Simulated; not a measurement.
This run on CsH needs a look.

The input input.yaml:

```yaml
crystal:
  lattice:
    - [3.81840854, 0.0, 0.0]
    - [0.0, 3.81840854, 0.0]
    - [0.0, 0.0, 3.81840854]
  atoms:
    - { symbol: Cs, position: [0.0, 0.0, 0.0] }
    - { symbol: H, position: [0.5, 0.5, 0.5] }
hamiltonian:
  xc: pbesol
  pseudopotentials: { kind: paw }
kpoints:
  mp_grid: { grid: [0, 7, 7] }
scf:
  occupations: { method: fermi_dirac, width: 0.05 }
  max_iter: 50
output:
  forces: true
  stress: true
  eigenvalues: true
relax:
  f_tol: 0.01
  max_steps: 40
  cell: { stress_tol: 0.05 }
```

Potentials or basis: built-in PAW.

Command:

```console
$ dft run input.yaml --threads 2 --pin off --max-ram 5632MiB --backend cpu --events-out ev --progress --plain --runs-dir out
```

Output:

```text
Error: invalid value for `kpoints.mp_grid.grid`: each dimension must be in 1..=255
```

How did it end, and where is the flaw?

The input was rejected before any iteration. The input holds a flaw that was put in on purpose: a mesh with a zero or a mesh and a spacing (kpoints.mp_grid.grid = [0, 7, 7]).
